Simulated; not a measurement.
# CaSi2: properties at the relaxed cell

Aim: for CaSi2, fit an equation of state.

Computed with an electronic-structure code (DFT PBE, scalar-relativistic, plane waves, PAW, unless a step's input says otherwise).

4 further runs of the same task are left out: 3 that didn't finish, 1 set aside as unsound or not needed.

**1. The system as given**

Symmetry: R-3m, No. 166, trigonal system. The conventional cell has a = 3.845 Å, b = 3.845 Å, c = 15.840 Å, α = 90.00°, β = 90.00°, γ = 120.00°. Ca (site symmetry -3m) is surrounded by 8 Si at 3.09 to 3.13 Å. Si (site symmetry 3m) has 3 Si at 2.42 Å and 4 Ca at 3.09 to 3.13 Å as nearest neighbours.

As a file:

```cif
data_structure
_symmetry_space_group_name_H-M 'P 1'
_symmetry_Int_Tables_number 1
_cell_length_a 5.7277
_cell_length_b 5.7277
_cell_length_c 5.7277
_cell_angle_alpha 39.223
_cell_angle_beta 39.223
_cell_angle_gamma 39.223
_cell_volume 67.60
loop_
_atom_site_label
_atom_site_type_symbol
_atom_site_fract_x
_atom_site_fract_y
_atom_site_fract_z
_atom_site_occupancy
Ca1 Ca 0.00000 0.00000 0.00000 1
Si1 Si 0.80264 0.80264 0.80264 1
Si2 Si 0.19736 0.19736 0.19736 1
```

It goes back to an entry of the Materials Project.

It is the result of an earlier relaxation at this level (volume 22.53 Å³/atom; gap on the mesh: none (metal)).

**2. Volume × 0.97**

input.yaml

```yaml
crystal:
  lattice:
    - [1.9030407911, 1.098721113, 5.2267305689]
    - [-1.9030407911, 1.098721113, 5.2267305689]
    - [0.0, -2.197442226, 5.2267305689]
  atoms:
    - { symbol: Ca, position: [0.0, 0.0, 0.0] }
    - { symbol: Si, position: [0.8026447174, 0.8026447174, 0.8026447174] }
    - { symbol: Si, position: [0.1973552826, 0.1973552826, 0.1973552826] }
basis:
  ecutwfc: 420
kpoints:
  mp_grid: { grid: [12, 12, 12] }
hamiltonian:
  xc: pbe
scf:
  occupations: { method: gaussian, width: 0.1 }
output:
  forces: true
  stress: true
  eigenvalues: true
relax:
  adjacent_minimum: "off"
  f_tol: 0.01
  max_steps: 30
  cell: { stress_tol: 0.1, fix: [volume] }
```

The run is started by

```sh
$ dft run input.yaml --threads 1 --pin off --max-ram 2560MiB --backend cpu --events-out ev --progress --plain --runs-dir out
```

Output:

```text
Warning: RAYON_NUM_THREADS=1 ignored (pool sized by the plan → 1); use --threads N
basis.fft_grid_basis auto: the FFT boxes are laid along the combinations [[1, 0, -1], [0, 1, -1], [0, 0, 1]] of the cell's own vectors, 3.806, 3.806 and 5.670 Å long. The dense box has 27×27×40 points. Along the cell's own vectors, as sized, it would have 40×40×40, 2.19 times as many. Of the 12 symmetry operations that the crystal satisfies within crystal.symmetry.tolerance (time reversal apart; of a slab, those that keep its plane) the dense box along the cell's own vectors carries 12, and the one as laid loses 8 of those. basis.fft_grid_basis: typed keeps the cell's own vectors: state it where this run's energies or levels are differenced outside the engine with another run's, or held beside a run that keeps those vectors.
Engine: dft, aarch64-unknown-linux-gnu
Pseudopotentials: kind: paw
Pseudopotential: Ca, paw, valence charge 10, recommended cutoff 420 eV (normal), Ca.paw
Pseudopotential: Si, paw, valence charge 4, recommended cutoff 420 eV (normal), Si.paw
Functional definition: PBE
  parameter kappa = 0.804
  parameter beta = 0.06672455060314922
  exchange = pbe_x(kappa = kappa, mu = beta*pi^2/3)
  correlation = pbe_c(beta = beta)
Crystal: 3 atoms, lattice volume = 65.572 Å³
Basis set: ecut = 420 eV, 1265 PW (Γ), FFT grids on a1−a3, a2−a3, a3, exchange–correlation on 54×54×80 points (8 copies of the dense FFT grid, shifted against one another)
Bands: 13, of which v1, the nominal top of the filled ones, is band 9 counted from 1 (8 counted from 0)
Symmetry: 12 space group operations
Space group: R-3m (ITA 166), of the structure as read, at distance tolerance 4.0e-5 Å
k-points: 189 of 1728
Non-local potential: Ca, projectors of the file, l = 0: 3, l = 1: 2, l = 2: 2
Non-local potential: Si, projectors of the file, l = 0: 2, l = 1: 2, l = 2: 2
PAW form: soft (Blöchl's): semilocal exchange-correlation on the pseudo side does not see the compensation charge
PAW one-centre angular grid: Ca, 110 points (default); XC on 64 Gauss nodes
PAW one-centre angular grid: Si, 110 points (default); XC on 64 Gauss nodes
Initial density: superposition of atomic densities (neutral atoms: chi_scale 0, normalization atom), corrected by the library's trained network
Initial wavefunctions: pseudopotential atomic-orbital guess
Functional: x = pbe(κ = 0.804, μ = 0.2195149727645171), c = pbe(β = 0.06672455060314922)
SCF iter   1: F=—  HF=-3089.621853 eV  |F-HF|=—  |Δ(HF+E_count)|=         —  Δρ=1.81e-3  dr2=5.09e-3  ethr=1.77e-3  ⟨swp⟩=7.2  Hψ=17831  notcnv=0
preconditioner: auto → Kerker (q_TF=auto, 2.199 Å⁻¹)  [metal: Δε(μ)=0.006 eV  Ē_g=6.975 eV  σ=0.100 eV  W_gap=0.03  n_scr=14 (ndim 8)  ℏωp=14.5 eV  f_vac=0.000  D(μ)=0.76/eV (n_scr^D=2)]
SCF iter   2: F=—  HF=-3089.621640 eV  |F-HF|=—  |Δ(HF+E_count)|=   2.13e-4  Δρ=1.16e-3  dr2=1.87e-3  ethr=2.83e-5  ⟨swp⟩=1.8  Hψ=4235  notcnv=0
SCF iter   3: F=—  HF=-3089.621561 eV  |F-HF|=—  |Δ(HF+E_count)|=   7.85e-5  Δρ=2.91e-4  dr2=1.79e-4  ethr=1.04e-5  ⟨swp⟩=2.2  Hψ=2839  notcnv=0
SCF iter   4: F=—  HF=-3089.621553 eV  |F-HF|=—  |Δ(HF+E_count)|=   7.86e-6  Δρ=1.39e-4  dr2=2.32e-5  ethr=9.96e-7  ⟨swp⟩=2.1  Hψ=2922  notcnv=0
SCF iter   5: F=—  HF=-3089.621549 eV  |F-HF|=—  |Δ(HF+E_count)|=   4.14e-6  Δρ=2.55e-5  dr2=7.11e-7  ethr=1.29e-7  ⟨swp⟩=2.0  Hψ=3117  notcnv=0
SCF iter   6: F=-3089.621549 eV  HF=-3089.621549 eV  |F-HF|=5.66e-9  |Δ(HF+E_count)|=   1.14e-7  Δρ=6.29e-6  dr2=4.92e-8  ethr=5.56e-10  ⟨swp⟩=6.0  Hψ=12816  notcnv=0
SCF 1 converged in 6 iterations: F = -3089.621549 eV  dr2 = 4.92e-8
relax step   1: F+E_penalty+E_count = -3089.62154933 eV  Δ(F+E_penalty+E_count) = +0.000e0 eV  max|allowed force component| = 9.166e-2 eV/Å  Δτ_max = 0.0000 Å  P = +2.066 GPa  Ω = 65.572 Å³  fix = [volume]  reactions: volume +2.066 GPa  (6 SCF iters, dr2 threshold 1.00e-7 eV, accepted)
Initial density: handed on by an earlier stage of this run
Initial wavefunctions: those handed on with the density
iter 1 solved again at ethr=1.95e-7 eV; its pass at ethr=3.10e-3 eV (dr2=3.51e-5 eV) is discarded
SCF iter   1: F=—  HF=-3089.622127 eV  |F-HF|=—  |Δ(HF+E_count)|=         —  Δρ=2.36e-4  dr2=3.96e-5  ethr=1.95e-7  ⟨swp⟩=2.4  Hψ=18222  notcnv=0
preconditioner: auto → Kerker (q_TF=auto, 2.199 Å⁻¹)  [metal: Δε(μ)=0.013 eV  Ē_g=6.941 eV  σ=0.100 eV  W_gap=0.07  n_scr=14 (ndim 8)  ℏωp=14.5 eV  f_vac=0.000  D(μ)=0.74/eV (n_scr^D=2)]
SCF iter   2: F=—  HF=-3089.622116 eV  |F-HF|=—  |Δ(HF+E_count)|=   1.15e-5  Δρ=1.43e-4  dr2=1.50e-5  ethr=1.95e-7  ⟨swp⟩=1.0  Hψ=2457  notcnv=0
SCF iter   3: F=—  HF=-3089.622113 eV  |F-HF|=—  |Δ(HF+E_count)|=   3.01e-6  Δρ=1.86e-5  dr2=3.98e-7  ethr=8.34e-8  ⟨swp⟩=2.0  Hψ=2998  notcnv=0
SCF iter   4: F=-3089.622113 eV  HF=-3089.622113 eV  |F-HF|=1.01e-8  |Δ(HF+E_count)|=   3.20e-8  Δρ=6.81e-6  dr2=4.21e-8  ethr=1.67e-9  ⟨swp⟩=5.0  Hψ=11082  notcnv=0
SCF 2 converged in 4 iterations: F = -3089.622113 eV  dr2 = 4.21e-8
relax step   2: F+E_penalty+E_count = -3089.62211256 eV  Δ(F+E_penalty+E_count) = -5.632e-4 eV  max|allowed force component| = 4.436e-3 eV/Å  Δτ_max = 0.0061 Å  P = +1.975 GPa  Ω = 65.572 Å³  energy of the carried Pulay correction = +4.729e-17 eV  fix = [volume]  reactions: volume +1.975 GPa  (4 SCF iters, dr2 threshold 3.00e-7 eV, accepted)
Basis set: ecut = 420 eV, 1271 PW (Γ), FFT grids on a1−a3, a2−a3, a3, exchange–correlation on 54×54×80 points (8 copies of the dense FFT grid, shifted against one another)
iter 1 solved again at ethr=5.73e-8 eV; its pass at ethr=3.10e-3 eV (dr2=1.03e-5 eV) is discarded
SCF iter   1: F=—  HF=-3089.622166 eV  |F-HF|=—  |Δ(HF+E_count)|=         —  Δρ=9.52e-5  dr2=1.13e-5  ethr=5.73e-8  ⟨swp⟩=2.0  Hψ=18311  notcnv=0
preconditioner: auto → Kerker (q_TF=auto, 2.199 Å⁻¹)  [metal: Δε(μ)=0.011 eV  Ē_g=6.942 eV  σ=0.100 eV  W_gap=0.06  n_scr=14 (ndim 8)  ℏωp=14.5 eV  f_vac=0.000  D(μ)=0.74/eV (n_scr^D=2)]
SCF iter   2: F=—  HF=-3089.622158 eV  |F-HF|=—  |Δ(HF+E_count)|=   8.15e-6  Δρ=5.58e-5  dr2=3.93e-6  ethr=5.73e-8  ⟨swp⟩=1.3  Hψ=2598  notcnv=0
SCF iter   3: F=—  HF=-3089.622157 eV  |F-HF|=—  |Δ(HF+E_count)|=   9.94e-7  Δρ=8.46e-6  dr2=1.42e-7  ethr=2.18e-8  ⟨swp⟩=2.1  Hψ=3094  notcnv=0
SCF iter   4: F=-3089.622157 eV  HF=-3089.622157 eV  |F-HF|=4.55e-9  |Δ(HF+E_count)|=   4.41e-8  Δρ=3.08e-6  dr2=1.19e-8  ethr=2.14e-10  ⟨swp⟩=4.4  Hψ=9423  notcnv=0
SCF 3 converged in 4 iterations: F = -3089.622157 eV  dr2 = 1.19e-8
relax step   3: F+E_penalty+E_count = -3089.62215715 eV  Δ(F+E_penalty+E_count) = -4.459e-5 eV  max|allowed force component| = 5.072e-5 eV/Å  Δτ_max = 0.0006 Å  P = +1.966 GPa  Ω = 65.572 Å³  energy of the carried Pulay correction = +1.268e-16 eV  fix = [volume]  reactions: volume +1.966 GPa  (4 SCF iters, dr2 threshold 3.84e-8 eV, accepted)
Initial wavefunctions: pseudopotential atomic-orbital guess (no wavefunctions were taken with the density)
iter 1 solved again at ethr=4.88e-7 eV; its pass at ethr=3.10e-3 eV (dr2=8.79e-5 eV) is discarded
SCF iter   1: F=—  HF=-3089.622164 eV  |F-HF|=—  |Δ(HF+E_count)|=         —  Δρ=3.14e-6  dr2=1.19e-8  ethr=4.88e-7  ⟨swp⟩=3.0  Hψ=24012  notcnv=0
eigensolver tolerance schedule: the retry pair's looser diagonalisation over-reported the residual by 7390.62 of it (diagonalisation noise at an unbounded share of the residual, at the tolerance the schedule requests for it); recorded, not acted on — ethr = c·dr2/N_el stays at c = 1.0e-1
preconditioner: auto → Kerker (q_TF=auto, 2.199 Å⁻¹)  [metal: Δε(μ)=0.010 eV  Ē_g=6.943 eV  σ=0.100 eV  W_gap=0.05  n_scr=14 (ndim 8)  ℏωp=14.5 eV  f_vac=0.000  D(μ)=0.74/eV (n_scr^D=2)]
SCF iter   2: F=—  HF=-3089.622157 eV  |F-HF|=—  |Δ(HF+E_count)|=   6.88e-6  Δρ=2.13e-6  dr2=6.53e-9  ethr=6.60e-11  ⟨swp⟩=2.8  Hψ=4864  notcnv=0
SCF iter   3: F=—  HF=-3089.622157 eV  |F-HF|=—  |Δ(HF+E_count)|=  7.03e-10  Δρ=6.69e-7  dr2=4.61e-10  ethr=3.63e-11  ⟨swp⟩=2.5  Hψ=3144  notcnv=0
SCF iter   4: F=-3089.622157 eV  HF=-3089.622157 eV  |F-HF|=2.50e-11  |Δ(HF+E_count)|=  2.73e-12  Δρ=4.07e-7  dr2=9.35e-11  ethr=1.00e-12  ⟨swp⟩=4.6  Hψ=9565  notcnv=0
SCF 4 converged in 4 iterations: F = -3089.622157 eV  dr2 = 9.35e-11
relax step   4: F+E_penalty+E_count = -3089.62215698 eV  Δ(F+E_penalty+E_count) = +1.653e-7 eV  max|allowed force component| = 5.401e-5 eV/Å  Δτ_max = 0.0000 Å  P = +1.966 GPa  Ω = 65.572 Å³  fix = [volume]  reactions: volume +1.966 GPa  stress off target by 9.36e-3 GPa on what of the cell is left free  SCF on the basis re-selected at this cell (its energy is not comparable with the rows above)  (4 SCF iters)
basis re-selected at this cell: Δ(F+E_penalty+E_count) = +1.653e-7 eV, ΔP = -0.000 GPa vs the last step (what re-selecting the basis moved, of the pressure what is left beyond the Pulay correction that the steps carried, after the strain that the cell walked since its last selection, with what the two solves' SCF thresholds leave and, on support functions, any second-order correction that the steps lacked; it is no measure of the basis error at this ecutwfc). This SCF's stress stands 9.36e-3 GPa from its target on what of the cell is left free (relax.cell.stress_tol is 1.00e-1 GPa) and its largest allowed force component is 5.40e-5 eV/Å (relax.f_tol is 1.00e-2 eV/Å): within both
SCF converged after 4 iterations
Free energy (F): -3089.622157 eV
Harris-Foulkes:  -3089.622157 eV  (|F-HF|=2.50e-11)
Internal energy: -3089.618446 eV  (E = F + TS)
E sigma→0 (E₀):  -3089.620302 eV
Entropy (-TS):   -0.003711 eV (-1.237 meV/atom)
Fermi energy:    7.618841 eV
--- Per-component energies (eV) ---
  E_band       = -122.726979
  E_kinetic    = 359.914064
  E_local      = -830.114886  (includes V_loc(G=0)·N_el)
  E_nonlocal   = 115.578024
  E_hartree    = 283.527455
  E_xc         = -248.446331
  E_vxc        = -265.806656  (∫ρ·V_xc dr)
  E_paw        = -1883.783965  (= ΣΔE_a)
  E_vpaw       = -69.352401  (= ΣTr[D̂ρ^β])
  E_aug_tail   = 0.000006  (compensation charges beyond the density's cutoff)
  E_ewald      = -886.292812
  E_smearing   = -0.003711  (= −TS)
  E_closure    = -0.000000  (closes the sum)
  Σ components = -3089.622157   (vs F -3089.622157, Δ=0.00e0)
--- Forces (eV/Å), atoms counted from 1 ---
  atom   1  Ca     0.00000000    -0.00000000     0.00000000
  atom   2  Si     0.00000000     0.00000000     0.00005401
  atom   3  Si     0.00000000    -0.00000000    -0.00005401
  max |Σ_I F_I| component: 1.85e-17 eV/Å
--- Stress (GPa, compression-positive) ---
        1.960874       0.000000      -0.000000
        0.000000       1.960874       0.000000
       -0.000000       0.000000       1.974918
  P = ⅓ Tr σ = 1.9656 GPa (19.656 kbar)
--- Band table (eV; the first three rows and the last of 189) ---
  k-point 0: bands = ["-33.3447", "-14.4038", "-14.3340", "-14.3340", "-3.7122", "3.2952", "5.1672", "6.6337", "6.6337", "9.7081", "10.5752", "10.5752", "10.5918"]
  k-point 1: bands = ["-33.3437", "-14.4020", "-14.3451", "-14.3365", "-3.6233", "3.2804", "5.2878", "6.0647", "6.4827", "10.0078", "10.3095", "10.3624", "10.7157"]
  k-point 2: bands = ["-33.3411", "-14.3969", "-14.3750", "-14.3433", "-3.3601", "3.1897", "5.0468", "5.6134", "6.1322", "9.5118", "9.9443", "10.4351", "11.4249"]
  k-point 188: bands = ["-33.3445", "-14.4186", "-14.3343", "-14.3343", "-3.3946", "1.6451", "6.9863", "6.9863", "8.0606", "9.0375", "9.3138", "9.3138", "10.5029"]
--- Relaxed structure (3 steps of the walk, 3 accepted, 1 SCFs on fresh bases) ---
  F+E_penalty+E_count = -3089.62215698 eV   max|allowed force component| = 5.401e-5 eV/Å   (the final SCF, on the basis selected at the relaxed cell)
  cell:  # Å, volume = 65.5718 Å³
    - [1.9036817612528179, 1.0990911773106953, 5.223211478210352]
    - [-1.9036817612528179, 1.0990911773106953, 5.223211478210352]
    - [5.8622367064358735e-34, -2.1981823546213897, 5.223211478210352]
  atoms:
    - { symbol: Ca, position: [-4.5155662616243105e-35, 1.1068097023013709e-35, 2.175702050552902e-35] }
    - { symbol: Si, position: [0.8022215671353181, 0.8022215671353181, 0.8022215671353181] }
    - { symbol: Si, position: [0.19777843286468189, 0.19777843286468189, 0.19777843286468189] }
```

Wall time 39 s (1 thread of Arm Neoverse V1, shared host); peak memory 0.43 GiB.

Relaxation path:

```
step  E - E(step 1) (eV/cell)  largest force component (eV/Å)  pressure (GPa)  volume (Å³)
   1                   0.0000                          0.0917            2.07        65.57
   2                  -0.0006                          0.0044            1.98        65.57
   3                  -0.0006                          0.0001            1.97        65.57
   4                  -0.0006                          0.0001            1.97        65.57
```

Step 1 is the start. Step 4 repeats the geometry before it on a plane-wave basis chosen anew for that cell, so its energy need not be comparable with the rows above.

Lengths and angles in the start's conventional setting:

|  | before | after | change |
| --- | --- | --- | --- |
| a (Å) | 3.806 | 3.807 | 0.0 % |
| b (Å) | 3.806 | 3.807 | 0.0 % |
| c (Å) | 15.680 | 15.670 | -0.1 % |
| volume (Å³/atom) | 21.86 | 21.86 | 0.0 % |
| shortest distance (Å) | 2.399 | 2.405 | +0.2 % |
| space group (0.01 Å) | R-3m | R-3m | same |

Forces and stress were held to the start's 12 operations: a distortion of lower symmetry was not tested.

**3. Point at V/V0 = 1.03**

Edit input.yaml of step 2 so:

```diff
@@ -2,5 +2,5 @@
   lattice:
-    - [1.9030407911, 1.098721113, 5.2267305689]
-    - [-1.9030407911, 1.098721113, 5.2267305689]
-    - [0.0, -2.197442226, 5.2267305689]
+    - [1.9414964204, 1.120923481, 5.3323495417]
+    - [-1.9414964204, 1.120923481, 5.3323495417]
+    - [0.0, -2.2418469619, 5.3323495417]
   atoms:
```

The run is started by

```sh
$ dft run input.yaml --threads 1 --pin off --max-ram 2560MiB --backend cpu --events-out ev --progress --plain --runs-dir out
```

Output, shortened:

```text
[...]
relax step   4: F+E_penalty+E_count = -3089.62247888 eV  Δ(F+E_penalty+E_count) = +8.832e-9 eV  max|allowed force component| = 1.635e-4 eV/Å  Δτ_max = 0.0000 Å  P = -1.752 GPa  Ω = 69.628 Å³  fix = [volume]  reactions: volume -1.752 GPa  stress off target by 1.59e-3 GPa on what of the [...]
SCF converged after 4 iterations
Free energy (F): -3089.622479 eV
[...]
E sigma→0 (E₀):  -3089.620604 eV
[...]
  cell:  # Å, volume = 69.6278 Å³
    - [1.9403918389226371, 1.120285750552023, 5.338422223477034]
    - [-1.9403918389226371, 1.120285750552023, 5.338422223477034]
    - [2.2344288031215e-33, -2.2405715010539886, 5.338422223487538]
  atoms:
    - { symbol: Ca, position: [-1.1295856277268064e-21, -1.1295856277269537e-21, -1.129585626813727e-21] }
    - { symbol: Si, position: [0.803044142289056, 0.803044142289056, 0.8030441422890557] }
    - { symbol: Si, position: [0.19695585771094423, 0.19695585771094423, 0.19695585771094423] }
```

Run time: 42 s. Hardware: 1 thread of Arm Neoverse V1, shared host; peak memory 0.45 GiB.

[end of part 1 of 4]
